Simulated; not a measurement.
Relaxed bulk CsCaBr$_{3}$:

```cif
data_structure
_symmetry_space_group_name_H-M 'P 1'
_symmetry_Int_Tables_number 1
_cell_length_a 5.6379
_cell_length_b 5.6379
_cell_length_c 5.6379
_cell_angle_alpha 90.000
_cell_angle_beta 90.000
_cell_angle_gamma 90.000
_cell_volume 179.20
loop_
_atom_site_label
_atom_site_type_symbol
_atom_site_fract_x
_atom_site_fract_y
_atom_site_fract_z
_atom_site_occupancy
Cs1 Cs 0.00000 0.00000 0.00000 1
Ca1 Ca 0.50000 0.50000 0.50000 1
Br1 Br 0.50000 0.00000 0.50000 1
Br2 Br 0.00000 0.50000 0.50000 1
Br3 Br 0.50000 0.50000 0.00000 1
```

Miller indices refer to the conventional cell of Pm-3m (No. 221), a = 5.638 Å, b = 5.638 Å, c = 5.638 Å, α = 90.00°, β = 90.00°, γ = 90.00°. The bulk's gap is 4.41 eV.

The (100) slab of 4 planes, 8.5 Å thick with 15 Å of vacuum as cut; outer planes CsBr (top) and CaBr2 (bottom).

All numbers below come from DFT PBEsol, scalar-relativistic, plane waves, PAW. Settings: cutoff 420 eV, Γ-centred mesh 5×5×1 on the computed 10-atom cell, Gaussian smearing of 0.05 eV; no spin polarisation. The cell repeats along c with a dipole correction in the vacuum.

Results for the relaxed slab:

```yaml
Surface_energy_mean_of_both_faces: 0.18 J/m²
Gap_of_the_slab_on_the_mesh: 4.36 eV
Dipole_of_the_slab_along_+c_per_cell: 0.04 e·Å
```

Relaxation lowers the energy by 0.034 J/m² a face; the largest move is 0.399 Å.

```json
{"plane (bottom to top)": "1", "atoms": "CaBr2", "spacing to next, bulk (Å)": "2.819", "relaxed (Å)": "2.726", "change (%)": "-3.3", "rumpling (Å)": "0.150"}
{"plane (bottom to top)": "2", "atoms": "CsBr", "spacing to next, bulk (Å)": "2.819", "relaxed (Å)": "2.885", "change (%)": "+2.3", "rumpling (Å)": "0.240"}
{"plane (bottom to top)": "3", "atoms": "CaBr2", "spacing to next, bulk (Å)": "2.819", "relaxed (Å)": "2.639", "change (%)": "-6.4", "rumpling (Å)": "0.185"}
{"plane (bottom to top)": "4", "atoms": "CsBr", "spacing to next, bulk (Å)": "", "relaxed (Å)": "", "change (%)": "", "rumpling (Å)": "0.521"}
```

Spin-orbit coupling is left out, which matters for the bands of heavy elements. An odd mesh misses points on the zone edge, so a gap read on it can be too wide.

Wall times, where recorded: PBEsol cell relaxation (5 atoms), 14 s on 2 threads of Arm Neoverse N1; PBEsol single point (2 runs, 5 to 10 atoms), 16 to 38 s each on one thread (processor not recorded); PBEsol relaxation (10 atoms), 3.4 min on one thread (processor not recorded). Launch command of the longest: `dft run input.yaml --threads 1 --pin off --max-ram 3072MiB --backend cpu --events-out ev --progress --plain --runs-dir out`. This isn't a like-for-like benchmark. Some hosts were shared, and the program was a development build.
